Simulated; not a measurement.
## InGa3N4: a faulty run and its cure

Intended: InGa3N4, PBE, plane waves and PAW. The input:

```yaml
crystal:
  lattice:
    - [3.3056061984, 0.0, 0.0]
    - [-1.6528030992, 2.8627389427, 0.0]
    - [0.0, 0.0, 10.825164]
  atoms:
    - { symbol: In, position: [0.0, 0.0, 0.998534] }
    - { symbol: Ga, position: [0.6666666667, 0.3333333333, 0.259491] }
    - { symbol: Ga, position: [0.6666666667, 0.3333333333, 0.738009] }
    - { symbol: Ga, position: [0.0, 0.0, 0.498224] }
    - { symbol: "N", position: [0.6666666667, 0.3333333333, 0.079963] }
    - { symbol: "N", position: [0.6666666667, 0.3333333333, 0.555965] }
    - { symbol: "N", position: [0.0, 0.0, 0.316436] }
    - { symbol: "N", position: [0.0, 0.0, 0.795179] }
basis:
  ecutwfc: 420
kpoints:
  mp_grid: { grid: [12, 12, 4] }
hamiltonian:
  xc: pbe
  hubbard: { sites: [{ species: Fe, l: d, u_eff: 4.0 }] }
scf:
  occupations: { method: gaussian, width: 0.02 }
output:
  forces: true
  stress: true
  eigenvalues: true
```

Command:

```bash
dft run input.yaml --threads 2 --pin off --max-ram 5120MiB --backend cpu --events-out ev --progress --plain --runs-dir out
```

The program printed:

```text
Error: inconsistent input (hamiltonian.hubbard.sites[].species, crystal.atoms): hamiltonian.hubbard: Fe is not a species of this cell
```

**Question.** Which fault does the input hold?
A. A Hubbard U on a species that isn't in the cell
B. An SCF threshold too tight for the iterations allowed
C. One k-point for a metal
D. A smearing wider than the gap allows
E. A smearing that washes the moments out

**Answer.** A. The entry names no atom of the cell. The cure is the entry removed.

Mended input, as a difference:

```diff
 hamiltonian:
-  hubbard: { sites: [{ species: Fe, l: d, u_eff: 4.0 }] }
```

Result of the mended run: a largest force of 0.061 eV/Å, a pressure of -0.12 GPa.

The mended run took 31 s on 2 threads of Intel(R) Xeon(R) Processor @ 2.50GHz (Skylake/Cascade Lake), with other jobs on the host, peak memory 0.55 GiB.